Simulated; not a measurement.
Computed with DFT PBE, scalar-relativistic, plane waves, PAW. All cells share a 420 eV cutoff and Γ-centred k meshes spaced at most about 0.3 Å⁻¹ (about 0.25 or finer for metals, 2π included). No spin polarisation.

Temperature and zero-point effects are left out.

Two relaxed structures of SiB3:

1.

```yaml
crystal:
  lattice:
    - [2.92636, 0.00000, 0.00000]
    - [-1.46318, 2.53430, 0.00000]
    - [0.00000, 0.00000, 8.56876]
  atoms:
    - { symbol: Si, position: [0.00000, 0.00000, 0.19652] }
    - { symbol: Si, position: [0.00000, 0.00000, 0.80348] }
    - { symbol: B, position: [0.33333, 0.66667, 0.96878] }
    - { symbol: B, position: [0.33333, 0.66667, 0.35800] }
    - { symbol: B, position: [0.66667, 0.33333, 0.03122] }
    - { symbol: B, position: [0.66667, 0.33333, 0.64200] }
    - { symbol: B, position: [0.66667, 0.33333, 0.44010] }
    - { symbol: B, position: [0.33333, 0.66667, 0.55990] }
```

2.

```yaml
crystal:
  lattice:
    - [2.47532, 1.42913, 5.24241]
    - [-2.47532, 1.42913, 5.24241]
    - [0.00000, -2.85826, 5.24241]
  atoms:
    - { symbol: Si, position: [0.95263, 0.43460, 0.95263] }
    - { symbol: Si, position: [0.43460, 0.95263, 0.95263] }
    - { symbol: Si, position: [0.95263, 0.95263, 0.43460] }
    - { symbol: B, position: [0.02588, 0.67594, 0.02588] }
    - { symbol: B, position: [0.21476, 0.60043, 0.21476] }
    - { symbol: B, position: [0.67594, 0.02588, 0.02588] }
    - { symbol: B, position: [0.60043, 0.21476, 0.21476] }
    - { symbol: B, position: [0.02588, 0.02588, 0.67594] }
    - { symbol: B, position: [0.21476, 0.21476, 0.60043] }
    - { symbol: B, position: [0.77728, 0.36895, 0.77728] }
    - { symbol: B, position: [0.77728, 0.77728, 0.36895] }
    - { symbol: B, position: [0.36895, 0.77728, 0.77728] }
```

Question: Which would you expect to be lower, and how large is the difference?

Answer: Cell 1 is lower, by 39 meV/atom. Cell 1 has space group P-3m1 (No. 164), 7.9 Å³/atom and no gap on its mesh; cell 2 has space group R3m (No. 160), 9.3 Å³/atom and no gap. Counting B atoms around Si (those within 1.25 times the shortest such distance or 1.15 times the sum of covalent radii; a plus sign parts nearer from farther groups), cell 1 has Si 6+6 and cell 2 has Si 4. Cell 1 holds B–B nets (shortest 1.73 Å); cell 2 holds Si–Si units of three or more atoms (shortest 2.39 Å) and B–B nets (shortest 1.73 Å). The denser one is the lower, and pressure would at first widen the difference. Even the lower one lies +0.38 eV/atom against the reference forms of the elements (uncorrected), so neither is stable at this level. In cell 1, Si has 6 B at 2.18–2.20 Å and 6 B at 2.58–2.69 Å; B on its first site is surrounded by 3 B at 1.77 Å and 3 Si at 2.20 Å; B on its second site has 4 B at 1.73–1.83 Å and 3 Si at 2.18 Å; 1 more site not described. In cell 2, Si has 4 B at 2.09–2.28 Å, 2 Si at 2.39 Å and 2 Si at 2.56 Å; around B on its first site lie 5 B at 1.73–1.80 Å and 1 Si at 2.09 Å; B on its second site has 5 B at 1.76–1.91 Å and 2 Si at 2.28 Å; 1 more site not described. Both come from invented guesses. The lowest form computed isn't among them: it has space group Imma (No. 74), 10.3 Å³/atom, is reached from a Materials Project cell and lies 0.42 eV/atom below the best shown.

Cells relaxed within their symmetry can be saddle points. Some structure types and database cells were kept out of the candidates from the start, so a known form may be missing.

The 39 meV/atom preference for cell 1 ranks two poor solutions to the same bonding problem. Boron has too few electrons for a network of ordinary two-centre bonds and favours multicentre bonding in closed clusters, whereas silicon prefers four directed bonds. Cell 1 probably gains from its many Si–B contacts, while cell 2 keeps some Si–Si bonding, though its contacts at 2.56 Å are stretched and weak.

Density is not what stabilises this composition: the Imma form is the most open of the three and by far the lowest. Its space group is that of known β-SiB3, in which B12 icosahedra are linked to one another and to silicon chains. If it is that phase, the large energy gap most likely reflects the icosahedral bonding.

The Imma form also falls slightly below the elements, so the positive formation energies of the two guesses do not argue against SiB3 as a compound. Whether it resists decomposition into boron-richer silicon borides remains untested.
